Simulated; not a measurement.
Crystal: CuS.

```
Cu S
1.0
     0.00000    2.43990    2.43990
     2.43990    0.00000    2.43990
     2.43990    2.43990    0.00000
Cu S
1 1
Direct
  0.00000 0.00000 0.00000
  0.50000 0.50000 0.50000
```

Measurements of this composition are mostly on another form, of space group No. 194.

Base run:

- Program: an electronic-structure code
- Functional: PBEsol
- Potentials or basis: all-electron LAPW, scalar-relativistic
- Cutoff: 255 eV
- Density cutoff: 1019 eV
- Basis error allowed: 0.001 eV/atom
- k mesh: 9 × 9 × 9
- Occupations: fermi-dirac, width 0.05 eV
- Spin: no spin polarisation
- Hubbard terms: Cu d U = 6 eV

Its results: band gap on the k mesh none (metal or under the smearing width); pressure -3.1 GPa.

Task: The run is repeated on the same cell with these changes: hubbard terms from Cu d U = 6 eV to Cu d U = 5 eV. What comes out?

Result: Band gap on the k mesh none (metal or under the smearing width); pressure -3.5 GPa.

Caveats: U is the effective U less J, on atomic orbitals that reach past the spheres; the run has no spin polarisation; U without spin polarisation on a metal has little footing.

Not every run made on this cell is shown here.

Timing: two timed runs behind this (PBEsol+U single point; inputs of 2 atoms) took 9.2 s of wall time each, on one thread of Arm Neoverse V2. Launch command: `dft run input.yaml --threads 1 --pin off --max-ram 3072MiB --backend cpu --events-out ev --progress --plain --runs-dir out`. The hosts were shared, and the program was a development build.
